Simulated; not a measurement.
# Response of YSe to small distortions

```
Y Se
1.0
     0.00000    2.87500    2.87500
     2.87500    0.00000    2.87500
     2.87500    2.87500    0.00000
Y Se
1 1
Cartesian
  0.0000 0.0000 0.0000
  2.8750 2.8750 2.8750
```

Atoms are numbered in the order listed.

The cell is COD entry 1527462, as deposited and not checked against the literature; nothing was relaxed.

Spin polarisation is left out, and whether a magnetic state lies lower isn't shown here.

Method: DFT, PBE, all-electron PAW with datasets made for the crystal, scalar-relativistic.

The runs use a Γ-centred 7×7×7 k mesh, Fermi–Dirac smearing of 0.03 eV, cutoff 220 eV (chosen by the program for this cell), no spin polarisation.

The unchanged cell is at 0.89 GPa, so energy changes include a term −P ΔV where the volume moves.

In a metal, stresses and small energies carry noise from the k mesh.

x, y and z are the Cartesian axes of the cell as listed; fractional coordinates follow a strain, and an engineering shear is twice the off-diagonal strain component.

Question: One change gave: energy change +2 meV/atom; stress change (xx, yy, zz, yz, xz, xy) 0.03, 0.03, 0.03, 0.48, 0.48, 0.48 GPa, compression positive. Which change was it?
A. x and y strained by +1.5 %, z held
B. atom 2 (Se) moved by (0.0462, 0.0462, 0.0462) Å
C. equal xy, yz and zx engineering shear strains of -3 %

Answer: C. For x and y strained by +1.5 %, z held: energy change +3 meV/atom; stress change (xx, yy, zz, yz, xz, xy) -3.05, -3.05, -0.65, 0.00, 0.00, 0.00 GPa, compression positive. For atom 2 (Se) moved by (0.0462, 0.0462, 0.0462) Å: energy change +10 meV/atom; stress change (xx, yy, zz, yz, xz, xy) 0.22, 0.22, 0.22, -0.07, -0.07, -0.07 GPa, compression positive; change of the force on Se2 (-0.295, -0.295, -0.295) eV/Å.

Question: What force constant does this one finite step give for Se2 along its displacement (all its periodic images move with it)?

Answer: k = −ΔF·u/|u|² = 6.39 eV/Å², so the force pulls the atom back.

Run times: 4 timed runs behind this (inputs of 2 atoms) took 6.2 to 12 s of wall time each, on one thread (processor not recorded). The program was a development build.
